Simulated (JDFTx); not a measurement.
# AgI (Iodargyrite) under changes of volume

One of the cells (34.302 Å³/atom); the others are scaled copies at fixed shape and fractional positions:

```
I Ag
1.0
     4.59000    0.00000    0.00000
    -2.29500    3.97506    0.00000
     0.00000    0.00000    7.52000
I Ag
2 2
Direct
  0.33333 0.66667 0.50000
  0.66667 0.33333 0.00000
  0.33333 0.66667 0.13000
  0.66667 0.33333 0.63000
```

```yaml
Program: JDFTx 1.7.0 (patched build)
Functional: PBEsol
Potentials_or_basis: PseudoDojo-SR-PBEsol-0.4.1-standard with smoothed tails
Cutoff: 1116 eV
Density_cutoff: 8925 eV
k_mesh: 7 × 7 × 4
Occupations: fermi-dirac, width 0.05 eV
Spin: no spin polarisation
```

```tsv
volume (Å³/atom)	energy over the lowest point (meV/atom)	pressure (GPa)	largest force (eV/Å)
32.243	7.34	1.6	0.105
32.929	1.94	0.8	0.097
33.616	0.00	0.0	0.089
34.302	1.07	-0.6	0.083
34.988	?	?	?
35.674	10.81	-1.7	0.069
36.360	18.87	-2.1	0.062
```

Task: What does the run at 34.988 Å³/atom give?

Result: Energy over the lowest point 4.79 meV/atom; pressure -1.2 GPa; largest force 0.076 eV/Å.

Worked out: A Birch-Murnaghan fit of order 3 (a polynomial in V^(-2/3)) to the other rows has its minimum at 33.70 Å³/atom with B0 = V·E''(V) = 34 GPa and B' = 5.5 at fixed shape and positions, which overstates the stiffness. It gives 4.78 meV/atom at 34.988 Å³/atom, against the run's 4.79, and -dE/dV = -1.2 GPa, against -1.2.

Energies are extrapolated to zero smearing.

Cost: 7 timed runs behind this (PBEsol equation of state; inputs of 4 atoms) took 8.3 to 11 min of wall time each (median 9.6 min), on one thread of AMD EPYC 7R43 (Zen 3). Launch command: `jdftx -c 1 -i AgI.in -o AgI.out`. The hosts were shared with other jobs.
